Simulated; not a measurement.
input.yaml

```yaml
crystal:
  lattice:
    - [5.3776341168, 0.0, 0.0]
    - [0.0, 5.3776341168, 0.0]
    - [0.0, 0.0, 5.3776341168]
  atoms:
    - { symbol: Ba, position: [0.0, 0.5, 0.5] }
    - { symbol: Ba, position: [0.5, 0.0, 0.5] }
    - { symbol: Ba, position: [0.5, 0.5, 0.0] }
    - { symbol: Pb, position: [0.0, 0.0, 0.0] }
    - { symbol: O, position: [0.5, 0.5, 0.5] }
basis:
  ecutwfc: 500
kpoints:
  mp_grid: { grid: [8, 8, 8] }
hamiltonian:
  xc: r2scan
scf:
  occupations: { method: gaussian, width: 0.1 }
output:
  forces: true
  stress: true
  eigenvalues: true
```

Launched with
```bash
dft run input.yaml --threads 1 --pin off --max-ram 2560MiB --backend cpu --events-out ev --progress --plain --runs-dir out
```

Computed with DFT r2SCAN, scalar-relativistic, plane waves, PAW.

Part of what the program printed, abridged:

```
Pseudopotentials: kind: paw
Pseudopotential: Ba, paw, valence charge 10, recommended cutoff 500 eV (meta_gga)
Pseudopotential: Pb, paw, valence charge 14, recommended cutoff 500 eV (meta_gga)
Pseudopotential: O, paw, valence charge 6, recommended cutoff 500 eV (meta_gga)
Functional definition: r2SCAN
Crystal: 5 atoms, lattice volume = 155.516 Å³
Basis set: ecut = 500 eV, 3911 PW (Γ), exchange–correlation on 160×160×160 points (64 copies of the dense FFT grid, shifted against one another)
Bands: 30, of which v1, the nominal top of the filled ones, is band 25 counted from 1 (24 counted from 0)
Symmetry: 48 space group operations
Space group: Pm-3m (ITA 221), of the structure as read, at distance tolerance 5.4e-5 Å
k-points: 35 of 512
Initial density: superposition of atomic densities (neutral atoms: chi_scale 0, normalization atom), corrected by the library's trained network
Initial wavefunctions: pseudopotential atomic-orbital guess
Functional: x = r2scan, c = r2scan; τ floored in thin density (d = 2e-4 eV/Å³)
SCF iter   1: F=—  HF=-30387.972408 eV  |F-HF|=—  |Δ(HF+E_count)|=         —  Δρ=8.19e-3  dr2=2.39e-1  dr2_τ=7.39e-2  ethr=1.77e-3  ⟨swp⟩=9.0  Hψ=6013  notcnv=0
SCF iter   2: F=—  HF=-30388.173117 eV  |F-HF|=—  |Δ(HF+E_count)|=   2.01e-1  Δρ=3.83e-3  dr2=4.31e-2  dr2_τ=3.02e-3  ethr=4.77e-4  ⟨swp⟩=2.7  Hψ=2289  notcnv=0  defer=30
SCF iter   3: F=—  HF=-30388.165639 eV  |F-HF|=—  |Δ(HF+E_count)|=   7.48e-3  Δρ=1.67e-3  dr2=5.38e-3  dr2_τ=9.40e-4  ethr=8.62e-5  ⟨swp⟩=2.4  Hψ=2022  notcnv=0  defer=30
SCF iter   4: F=—  HF=-30388.165274 eV  |F-HF|=—  |Δ(HF+E_count)|=   3.65e-4  Δρ=7.43e-4  dr2=7.21e-4  dr2_τ=8.95e-5  ethr=1.08e-5  ⟨swp⟩=2.0  Hψ=1804  notcnv=0  defer=30
SCF iter   5: F=—  HF=-30388.165388 eV  |F-HF|=—  |Δ(HF+E_count)|=   1.14e-4  Δρ=2.13e-4  dr2=8.98e-5  dr2_τ=3.70e-6  ethr=1.44e-6  ⟨swp⟩=2.1  Hψ=1653  notcnv=0  defer=28
SCF iter   6: F=—  HF=-30388.165423 eV  |F-HF|=—  |Δ(HF+E_count)|=   3.51e-5  Δρ=2.69e-5  dr2=1.13e-6  dr2_τ=6.81e-8  ethr=1.80e-7  ⟨swp⟩=3.0  Hψ=1945  notcnv=0  defer=28
SCF iter   7: F=-30388.165424 eV  HF=-30388.165424 eV  |F-HF|=1.50e-8  |Δ(HF+E_count)|=   7.91e-7  Δρ=5.69e-6  dr2=7.35e-8  dr2_τ=2.93e-9  ethr=2.00e-10  ⟨swp⟩=11.5  Hψ=5902  notcnv=0
SCF 1 converged in 7 iterations: F = -30388.165424 eV  dr2 = 7.35e-8
SCF converged after 7 iterations
Free energy (F): -30388.165424 eV
Harris-Foulkes:  -30388.165424 eV  (|F-HF|=1.50e-8)
Internal energy: -30388.164493 eV  (E = F + TS)
E sigma→0 (E₀):  -30388.164958 eV
Entropy (-TS):   -0.000931 eV (-0.186 meV/atom)
Fermi energy:    10.200728 eV
--- Per-component energies (eV) ---
  E_band       = -170.074091
  E_kinetic    = 979.219639
  E_local      = -2347.335025  (includes V_loc(G=0)·N_el)
  E_nonlocal   = 565.408697
  E_hartree    = 892.674195
  E_xc         = -755.058047
  E_vxc        = -697.001007  (∫ρ·V_xc dr)
  E_paw        = -26353.629845  (= ΣΔE_a)
  E_vpaw       = -495.006321  (= ΣTr[D̂ρ^β])
  E_aug_tail   = 0.001037  (compensation charges beyond the density's cutoff)
  E_vtau       = 39.282602  (kinetic-family band-sum trace: ∫τ·v_τ [+ j·A + Jᵃ·Aᵃ] dr)
  E_ewald      = -3370.589954
  E_core_change = 1.144809  (= ΣΔE_core)
  E_smearing   = -0.000931  (= −TS)
--- Forces (eV/Å), atoms counted from 1 ---
  atom   1  Ba     0.00000000     0.00000000     0.00000000
  atom   2  Ba     0.00000000     0.00000000     0.00000000
  atom   3  Ba     0.00000000     0.00000000     0.00000000
  atom   4  Pb     0.00000000     0.00000000     0.00000000
  atom   5  O      0.00000000     0.00000000     0.00000000
--- Stress (GPa, compression-positive) ---
        2.738983       0.000000       0.000000
        0.000000       2.738983       0.000000
        0.000000       0.000000       2.738983
  P = ⅓ Tr σ = 2.7390 GPa (27.390 kbar)
--- Band table (eV; the first three rows and the last of 35) ---
  k-point 0: bands = ["-19.3299", "-19.0040", "-19.0040", "-9.0570", "-6.1474", "-6.1474", "-6.1474", "-6.1351", "-6.1351", "-4.7640", "-4.7640", "-4.7640", "-3.8793", "-3.8793", "-3.8793", "-3.5186", "-3.5186", "-3.5186", "1.8895", "7.0499", "7.0499", "7.0499", "10.1074", "10.1074", "10.3653", "10.3653", "10.3653", "10.5919", "10.5919", "10.5919"]
  k-point 1: bands = ["-19.3188", "-19.0144", "-19.0038", "-9.0954", "-6.1508", "-6.1508", "-6.1474", "-6.1373", "-6.1343", "-4.7366", "-4.7366", "-4.6810", "-3.8885", "-3.8885", "-3.8828", "-3.5381", "-3.5381", "-3.5283", "1.9580", "6.8294", "7.0345", "7.0345", "9.5177", "10.0646", "10.0646", "10.2554", "10.4102", "10.7911", "10.9699", "10.9699"]
  k-point 2: bands = ["-19.2884", "-19.0433", "-19.0033", "-9.1837", "-6.1589", "-6.1589", "-6.1473", "-6.1427", "-6.1324", "-4.6626", "-4.6626", "-4.4895", "-3.9239", "-3.9239", "-3.8912", "-3.5804", "-3.5804", "-3.5410", "2.1288", "6.3352", "7.0006", "7.0006", "8.6811", "9.7276", "9.7276", "10.5323", "10.6732", "11.2139", "11.5943", "11.5943"]
  k-point 34: bands = ["-19.1023", "-19.1023", "-19.1023", "-9.7887", "-6.1460", "-6.1460", "-6.1460", "-6.1279", "-6.1279", "-4.5820", "-4.5820", "-4.5820", "-3.5819", "-3.4777", "-3.4777", "-3.4777", "-3.4608", "-3.4608", "2.0775", "5.3691", "5.3691", "5.3691", "9.9459", "9.9459", "9.9459", "11.3876", "11.3876", "11.3876", "12.5852", "12.5852"]
```

The calculation finished and met its thresholds.

The run took 21 s on 1 thread of Arm Neoverse V2 (shared host), peak memory 0.75 GiB.

Spin–orbit coupling is left out, which can shift energies with elements as heavy as these.